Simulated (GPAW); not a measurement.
A run of GPAW 26.7.0 is set up as follows.

The input run.py:

```python
from ase import Atoms
from ase.filters import FrechetCellFilter
from ase.io import write
from ase.optimize import BFGS
from gpaw import GPAW, PW, setup_paths

setup_paths.insert(0, '.')

atoms = Atoms(['Cu', 'Cu', 'Cu', 'Al'],
              cell=[[0.0, 2.888010988, 2.888010988],
                    [2.888010988, 0.0, 2.888010988],
                    [2.888010988, 2.888010988, 0.0]],
              scaled_positions=[[0.75, 0.75, 0.75],
                                [0.25, 0.25, 0.25],
                                [0.5, 0.5, 0.5],
                                [0.0, 0.0, 0.0]],
              pbc=True)

calc = GPAW(mode=PW(600),
            xc='PBEsol',
            kpts={'size': (8, 8, 8), 'gamma': True},
            occupations={'name': 'fermi-dirac', 'width': 0.05},
            nbands=35,
            convergence={'density': 1e-05, 'forces': 0.0001},
            maxiter=150,
            txt='gpaw.txt')
atoms.calc = calc
opt = BFGS(FrechetCellFilter(atoms), trajectory='relax.traj', logfile='-')
done = opt.run(fmax=0.02, steps=60)
calc.write('gs.gpw')
write('result.traj', atoms)
print('Converged:', done)
print('Cell:', atoms.cell.cellpar().round(4))
print('Volume:', round(atoms.get_volume(), 4))
print(atoms.get_scaled_positions().round(5))
```

Potentials or basis: PAW data sets generated in the run's folder for this functional, pw.

Run with:

```console
$ gpaw-setup -f PBEsol Al Cu
$ OMP_NUM_THREADS=1 python run.py
```

(1) What does it give for the relaxed volume?

(2) Estimate the space group after relaxing (to 0.05 Å).

Answers

(1) 12.10 Å³/atom.

(2) Fm-3m (No. 225).

Caveat: with this Cu data set, volumes or pressures lay over 1.5 % or 2 GPa off other programs in two to four cells of ten; the real-space grid changes only in steps as the cell moves.

Run time: the PBEsol cell relaxation behind this (4 atoms in its input) needed 94 s (wall time) on one thread of Arm Neoverse V2. The host was shared, so the time is rough.
